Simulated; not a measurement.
Runs of the program on V. Symmetry: Im-3m, No. 229, cubic system. The conventional cell has a = 3.029 Å, b = 3.029 Å, c = 3.029 Å, α = 90.00°, β = 90.00°, γ = 90.00°. V (site symmetry m-3m) is surrounded by 8 V at 2.62 Å.

```csv
spin,fixed moment (μB),k mesh,gap on the mesh (eV),pressure (GPa),moment (μB)
"collinear, ferromagnetic start",1.5,10 × 10 × 10,-,(a),1.50
"collinear, random start",-,12 × 12 × 12,none,-12.0,0.00
"collinear, ferromagnetic start",4.0,10 × 10 × 10,-,58.5,4.00
off,-,12 × 12 × 12,none,-12.0,-
"collinear, ferromagnetic start",2.0,10 × 10 × 10,-,8.6,2.00
```

Alike in all rows: task single point; level PBEsol; potentials or basis built-in PAW; cell as given; cutoff (eV) 420; smearing fermi-dirac 0.05 eV.

Problem. Estimate the missing entries.

Solution. (a) -0.6.

Caveats: the PAW data sets come from PBE, with cores solved anew for the run's functional, which leaves a small shift of forces and pressure; the total moment is fixed, so each spin has its own Fermi level (some runs); the thresholds are loose for stress (some runs); the starting moments weren't kept (some runs); the pressure on the cell as given is tens of GPa (some runs).

A gap of «none» marks a metal or a gap under the smearing width.

Run times: 5 timed runs behind this (PBEsol single point) took 0.28 to 0.87 s of wall time each (median 0.5 s), on 2 threads of AMD EPYC 9R45 (Zen 5). Launch command: `dft run input.yaml --threads 2 --pin off --max-ram 5632MiB --backend cpu --events-out ev --progress --plain --runs-dir out`. The hosts were shared, so the times are rough. The program was a development build.
